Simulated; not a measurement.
# YN (Fm-3m): further runs, part 2 of 2

The steps go on from the part before.

### Step 4. Projected density of states, revPBE

input.yaml

```yaml
crystal:
  lattice:
    - [0.0, 2.4385, 2.4385]
    - [2.4385, 0.0, 2.4385]
    - [2.4385, 2.4385, 0.0]
  atoms:
    - { symbol: "Y", position: [0.0, 0.0, 0.0] }
    - { symbol: "N", position: [0.5, 0.5, 0.5] }
hamiltonian:
  xc: revpbe
  pseudopotentials: { kind: paw }
kpoints:
  mp_grid: { grid: [5, 5, 5] }
scf:
  occupations: { method: fermi_dirac, width: 0.05 }
  n_extra_bands: 6
output:
  forces: true
  stress: true
  eigenvalues: true
  dos: { projected: true, de: 0.05, nscf_kmesh: { grid: [8, 8, 8] } }
```

Potentials or basis: built-in PAW.

Started as:

```
> dft run input.yaml --threads 2 --pin off --max-ram 5632MiB --backend cpu --events-out ev --progress --plain --runs-dir out
```

The program printed:

```text
Warning: RAYON_NUM_THREADS=2 ignored (pool sized by the plan → 2); use --threads N
scf.n_extra_bands = 6 over 8 filled bands (N_el = 16.0): the run solves 14 bands
Engine: dft, aarch64-unknown-linux-gnu
Pseudopotentials: kind: paw
Pseudopotential: Y, paw, valence charge 11, recommended cutoff 420 eV (normal), Y.paw
Pseudopotential: N, paw, valence charge 5, recommended cutoff 420 eV (normal), N.paw
Functional definition: revPBE
  parameter kappa = 1.245
  parameter beta = 0.06672455060314922
  exchange = pbe_x(kappa = kappa, mu = beta*pi^2/3)
  correlation = pbe_c(beta = beta)
Crystal: 2 atoms, lattice volume = 29.000 Å³
Basis set: ecut = 420 eV, 537 PW (Γ), exchange–correlation on 48×48×48 points (8 copies of the dense FFT grid, shifted against one another)
Bands: 14, of which v1, the nominal top of the filled ones, is band 8 counted from 1 (7 counted from 0)
Symmetry: 48 space group operations
Space group: Fm-3m (ITA 225), of the structure as read, at distance tolerance 3.1e-5 Å
k-points: 10 of 125
Non-local potential: Y, projectors of the file, l = 0: 3, l = 1: 2, l = 2: 2, l = 3: 1
Non-local potential: N, projectors of the file, l = 0: 2, l = 1: 2, l = 2: 1
PAW form: soft (Blöchl's): semilocal exchange-correlation on the pseudo side does not see the compensation charge
PAW frozen core: Y, regenerated for the run's functional, and the local potential with it (the file was generated under x = pbe(κ = 0.804, μ = 0.2195149727645171), c = pbe(β = 0.06672455060314922))
PAW frozen core: N, regenerated for the run's functional, and the local potential with it (the file was generated under x = pbe(κ = 0.804, μ = 0.2195149727645171), c = pbe(β = 0.06672455060314922))
PAW one-centre angular grid: Y, 590 points (default); XC on 64 Gauss nodes
PAW one-centre angular grid: N, 110 points (default); XC on 64 Gauss nodes
Initial density: superposition of atomic densities (neutral atoms: chi_scale 0, normalization atom), corrected by the library's trained network
Initial wavefunctions: pseudopotential atomic-orbital guess
Functional: x = revpbe(κ = 1.245, μ = 0.2195149727645171), c = pbe(β = 0.06672455060314922)
SCF iter   1: F=—  HF=-4241.903563 eV  |F-HF|=—  |Δ(HF+E_count)|=         —  Δρ=3.08e-3  dr2=3.48e-3  ethr=1.77e-3  ⟨swp⟩=5.5  Hψ=705  notcnv=0  defer=1
preconditioner: auto → none  [insulator: Δε(μ)=0.419 eV  Ē_g=18.341 eV  σ=0.050 eV  W_gap=0.97  n_scr=8 (ndim 8)  ℏωp=25.8 eV  f_vac=0.000  D(μ)=0.04/eV (n_scr^D=0)  ε∞_Penn≈3.0]
SCF iter   2: F=—  HF=-4241.903006 eV  |F-HF|=—  |Δ(HF+E_count)|=   5.57e-4  Δρ=1.45e-3  dr2=7.26e-4  ethr=2.17e-5  ⟨swp⟩=2.0  Hψ=246  notcnv=0  defer=4
SCF iter   3: F=—  HF=-4241.902918 eV  |F-HF|=—  |Δ(HF+E_count)|=   8.87e-5  Δρ=1.19e-4  dr2=6.32e-6  ethr=4.54e-6  ⟨swp⟩=2.1  Hψ=150  notcnv=0  defer=4
SCF iter   4: F=—  HF=-4241.902915 eV  |F-HF|=—  |Δ(HF+E_count)|=   2.35e-6  Δρ=3.11e-5  dr2=1.64e-7  ethr=3.95e-8  ⟨swp⟩=2.0  Hψ=187  notcnv=0  defer=4
iter 5 did not close the SCF: its close was put off for the readings that it lacked (scf_convergence_deferred on its scf_iter line)
SCF iter   5: F=-4241.902916 eV  HF=-4241.902916 eV  |F-HF|=8.05e-9  |Δ(HF+E_count)|=   1.46e-7  Δρ=6.77e-6  dr2=1.08e-8  ethr=1.02e-9  ⟨swp⟩=2.5  Hψ=192  notcnv=0  defer=4
SCF iter   6: F=-4241.902916 eV  HF=-4241.902916 eV  |F-HF|=1.64e-10  |Δ(HF+E_count)|=   1.12e-8  Δρ=1.63e-6  dr2=4.95e-10  ethr=6.72e-11  ⟨swp⟩=4.7  Hψ=533  notcnv=0
SCF 1 converged in 6 iterations: F = -4241.902916 eV  dr2 = 4.95e-10
NSCF: frozen V_eff on 29 k-points
SCF converged after 6 iterations
Free energy (F): -4241.902916 eV
Harris-Foulkes:  -4241.902916 eV  (|F-HF|=1.64e-10)
Internal energy: -4241.902201 eV  (E = F + TS)
E sigma→0 (E₀):  -4241.902558 eV
Entropy (-TS):   -0.000715 eV (-0.357 meV/atom)
Fermi energy:    12.362554 eV
--- Per-component energies (eV) ---
  E_band       = -46.994271
  E_kinetic    = 438.213862
  E_local      = -600.034549  (includes V_loc(G=0)·N_el)
  E_nonlocal   = 93.589502
  E_hartree    = 185.489324
  E_xc         = -236.377530
  E_vxc        = -278.900138  (∫ρ·V_xc dr)
  E_paw        = -2957.547037  (= ΣΔE_a)
  E_vpaw       = -70.841446  (= ΣTr[D̂ρ^β])
  E_aug_tail   = 0.000096  (compensation charges beyond the density's cutoff)
  E_ewald      = -1165.170300
  E_core_change = -0.065569  (= ΣΔE_core)
  E_smearing   = -0.000715  (= −TS)
  E_closure    = 0.000000  (closes the sum)
  Σ components = -4241.902916   (vs F -4241.902916, Δ=0.00e0)
--- Forces (eV/Å), atoms counted from 1 ---
  atom   1  Y     -0.00000000     0.00000000    -0.00000000
  atom   2  N      0.00000000    -0.00000000    -0.00000000
  max |Σ_I F_I| component: 1.76e-29 eV/Å
--- Stress (GPa, compression-positive) ---
        5.651007       0.000000      -0.000000
       -0.000000       5.651007       0.000000
        0.000000      -0.000000       5.651007
  P = ⅓ Tr σ = 5.6510 GPa (56.510 kbar)
--- Band table (eV; the first three rows and the last of 10) ---
  k-point 0: bands = ["-28.6539", "-8.3005", "-8.3005", "-8.3005", "-0.7701", "12.1902", "12.1902", "12.1902", "15.3424", "15.3424", "15.3424", "16.4475", "17.3174", "17.3174"]
  k-point 1: bands = ["-28.6118", "-8.7372", "-8.3299", "-8.3299", "-0.1533", "10.3612", "11.1479", "11.1479", "15.6520", "16.2446", "16.2446", "18.2373", "19.0510", "19.0510"]
  k-point 2: bands = ["-28.5427", "-9.3511", "-8.3767", "-8.3767", "0.8176", "8.4039", "10.0648", "10.0648", "17.1357", "18.1414", "18.1414", "19.4796", "21.7976", "21.7976"]
  k-point 9: bands = ["-28.5014", "-9.0688", "-8.7825", "-8.5890", "0.2168", "9.7335", "10.4996", "10.7348", "15.3573", "17.4763", "19.4938", "19.6631", "21.3466", "23.9740"]
```

dos.tsv:

```text
# E-E_F[eV]	g_bin_mean(E)[states/eV]	N(E)
# format = dft-dos/2
# fermi_ev = 12.283624
# fermi_mp_grid = 8 8 8
# fermi_mp_shift = 0 0 0
# nscf_kmesh_grid = 8 8 8
# nscf_kmesh_shift = 0 0 0
# g_bin_mean(E): the states in a bin one row spacing wide, centred on E, divided by that spacing. States that the method places at a single energy (under output.dos.method: tetrahedron, those of a tetrahedron whose four corners have one energy) are counted whole in the row whose bin holds that energy (on the edge of two bins, in the lower row). The sum of g_bin_mean over a run of rows, times the row spacing, is the number of states from half a spacing under the first of them to half a spacing over the last (a plain sum, not the trapezoid rule).
-41.437513	0.000000e0	0.000000e0
-41.387513	0.000000e0	0.000000e0
-41.337513	0.000000e0	0.000000e0
-41.287513	0.000000e0	0.000000e0
-41.237513	0.000000e0	0.000000e0
-41.187513	0.000000e0	0.000000e0
[... 1082 lines left out ...]
12.962487	0.000000e0	2.800000e1
13.012487	0.000000e0	2.800000e1
```

Run time: 0.52 s. Hardware: 2 threads of Arm Neoverse V2, shared host; peak memory 0.26 GiB.

Results:

| Quantity | Value |
| --- | --- |
| Free energy | -4241.9029 eV |
| Pressure | 5.7 GPa |
| Band gap on the k mesh | 0.38 eV, indirect (least direct gap 0.82 eV) |

Levels at points of the mesh, in eV from the valence-band top:
```csv
k point,band 5,band 6,band 7,band 8,band 9,band 10,band 11,band 12
"(0.00, 0.00, 0.00)",-12.96,0.00,0.00,0.00,3.15,3.15,3.15,4.26
```

States per cell in windows of 1 eV (zero at the valence-band top; states under -8 eV left out):
| from (eV) | total | Y 4d | N 2p | Y 5s | N 2s | Y 4p | Y 4s |
| --- | --- | --- | --- | --- | --- | --- | --- |
| -8.0 | 0.00 | 0.00 | 0.00 | 0.00 | 0.00 | 0.00 | 0.00 |
| -7.0 | 0.00 | 0.00 | 0.00 | 0.00 | 0.00 | 0.00 | 0.00 |
| -6.0 | 0.00 | 0.00 | 0.00 | 0.00 | 0.00 | 0.00 | 0.00 |
| -5.0 | 0.00 | 0.00 | 0.00 | 0.00 | 0.00 | 0.00 | 0.00 |
| -4.0 | 0.71 | 0.22 | 0.40 | 0.06 | 0.01 | 0.01 | 0.01 |
| -3.0 | 1.47 | 0.37 | 0.96 | 0.09 | 0.01 | 0.03 | 0.01 |
| -2.0 | 3.22 | 0.80 | 2.28 | 0.01 | 0.02 | 0.08 | 0.00 |
| -1.0 | 0.60 | 0.09 | 0.48 | 0.00 | 0.00 | 0.01 | 0.00 |
| 0.0 | 0.04 | 0.04 | 0.00 | 0.00 | 0.00 | 0.00 | 0.00 |
| 1.0 | 0.26 | 0.20 | 0.05 | 0.00 | 0.00 | 0.00 | 0.00 |
| 2.0 | 0.52 | 0.41 | 0.09 | 0.00 | 0.00 | 0.00 | 0.00 |
| 3.0 | 0.84 | 0.65 | 0.14 | 0.02 | 0.01 | 0.00 | 0.00 |
| 4.0 | 0.87 | 0.68 | 0.12 | 0.03 | 0.02 | 0.00 | 0.00 |
| 5.0 | 1.70 | 1.28 | 0.23 | 0.08 | 0.07 | 0.00 | 0.00 |
| 6.0 | 2.11 | 1.62 | 0.21 | 0.12 | 0.10 | 0.01 | 0.00 |
| 7.0 | 2.40 | 1.70 | 0.20 | 0.13 | 0.21 | 0.01 | 0.00 |

Caveat: the k mesh is coarse (spacing up to 0.45 Å⁻¹), so the values aren't converged; odd divisions of the mesh miss points on the zone boundary, where band edges often lie, so the gap on the mesh can be too wide; the PAW data sets come from PBE, with cores solved anew for the run's functional, which leaves a small shift of forces and pressure; the density of states is complete only up to the lowest level of the last band computed. A k mesh can miss the band edges.

### Step 5. Projected density of states, BLYP

input.yaml: that of step 4 with these lines changed.

```diff
@@ -9,3 +9,3 @@
 hamiltonian:
-  xc: revpbe
+  xc: blyp
   pseudopotentials: { kind: paw }
@@ -21 +21,5 @@
   dos: { projected: true, de: 0.05, nscf_kmesh: { grid: [8, 8, 8] } }
+  write_density: true
+  write_potential: true
+  elf: true
+  volumetric_format: npy
```

Started as:

```
> dft run input.yaml --threads 2 --pin off --max-ram 5632MiB --backend cpu --events-out ev --progress --plain --runs-dir out
```

Wall time 0.54 s (2 threads of Arm Neoverse V2, shared host); peak memory 0.27 GiB.

It converged, with:

| Quantity | Value |
| --- | --- |
| Free energy | -4250.1488 eV |
| Pressure | 8.2 GPa |
| Band gap on the k mesh | 0.49 eV, indirect (least direct gap 0.91 eV) |

Levels at points of the mesh, in eV from the valence-band top:
```csv
k point,band 4,band 5,band 6,band 7,band 8,band 9,band 10,band 11,band 12,band 13
"(0.00, 0.00, 0.00)",-20.62,-12.83,0.00,0.00,0.00,3.13,3.13,3.13,4.51,5.10
```

States per cell in windows of 1 eV (zero at the valence-band top; states under -8 eV left out):
| from (eV) | total | Y 4d | N 2p | Y 5s | N 2s | Y 4p | Y 4s |
| --- | --- | --- | --- | --- | --- | --- | --- |
| -8.0 | 0.00 | 0.00 | 0.00 | 0.00 | 0.00 | 0.00 | 0.00 |
| -7.0 | 0.00 | 0.00 | 0.00 | 0.00 | 0.00 | 0.00 | 0.00 |
| -6.0 | 0.00 | 0.00 | 0.00 | 0.00 | 0.00 | 0.00 | 0.00 |
| -5.0 | 0.00 | 0.00 | 0.00 | 0.00 | 0.00 | 0.00 | 0.00 |
| -4.0 | 0.51 | 0.16 | 0.28 | 0.04 | 0.00 | 0.01 | 0.01 |
| -3.0 | 1.45 | 0.36 | 0.93 | 0.10 | 0.01 | 0.03 | 0.01 |
| -2.0 | 3.33 | 0.83 | 2.36 | 0.02 | 0.02 | 0.08 | 0.00 |
| -1.0 | 0.72 | 0.12 | 0.58 | 0.00 | 0.00 | 0.01 | 0.00 |
| 0.0 | 0.03 | 0.02 | 0.00 | 0.00 | 0.00 | 0.00 | 0.00 |
| 1.0 | 0.23 | 0.19 | 0.04 | 0.00 | 0.00 | 0.00 | 0.00 |
| 2.0 | 0.49 | 0.40 | 0.08 | 0.00 | 0.00 | 0.00 | 0.00 |
| 3.0 | 0.85 | 0.66 | 0.14 | 0.01 | 0.01 | 0.00 | 0.00 |
| 4.0 | 0.88 | 0.71 | 0.12 | 0.02 | 0.01 | 0.00 | 0.00 |
| 5.0 | 1.68 | 1.29 | 0.23 | 0.07 | 0.06 | 0.00 | 0.01 |
| 6.0 | 2.16 | 1.70 | 0.21 | 0.11 | 0.10 | 0.01 | 0.00 |
| 7.0 | 2.35 | 1.64 | 0.20 | 0.14 | 0.23 | 0.01 | 0.00 |

Caveat: the k mesh is coarse (spacing up to 0.45 Å⁻¹), so the values aren't converged; odd divisions of the mesh miss points on the zone boundary, where band edges often lie, so the gap on the mesh can be too wide; the pressure holds a Pulay correction of +0.4 GPa for the finite cutoff; the PAW data sets come from PBE, with cores solved anew for the run's functional, which leaves a small shift of forces and pressure; the density of states is complete only up to the lowest level of the last band computed. A k mesh can miss the band edges.

### Step 6. The runs side by side

| level | gap on the mesh (eV) | pressure (GPa) |
| --- | --- | --- |
| PBE | 0.34 | 3.3 |
| RPBE | 0.39 | 6.5 |
| revPBE | 0.38 | 5.7 |
| BLYP | 0.49 | 8.2 |

Alike in all rows: task projected density of states; potentials or basis built-in PAW; no spin polarisation; cell as given; k mesh 5 × 5 × 5; cutoff (eV) 420; smearing fermi-dirac 0.05 eV; the mesh is coarse, so values aren't converged.

Caveats: all runs use coarse meshes; odd divisions of the mesh miss points on the zone boundary, where band edges often lie, so the gap on the mesh can be too wide; the density of states is complete only up to the lowest level of the last band computed; the PAW data sets come from PBE, with cores solved anew for the run's functional, which leaves a small shift of forces and pressure (some runs).

Absolute energies hang on the potentials; compare differences alone.
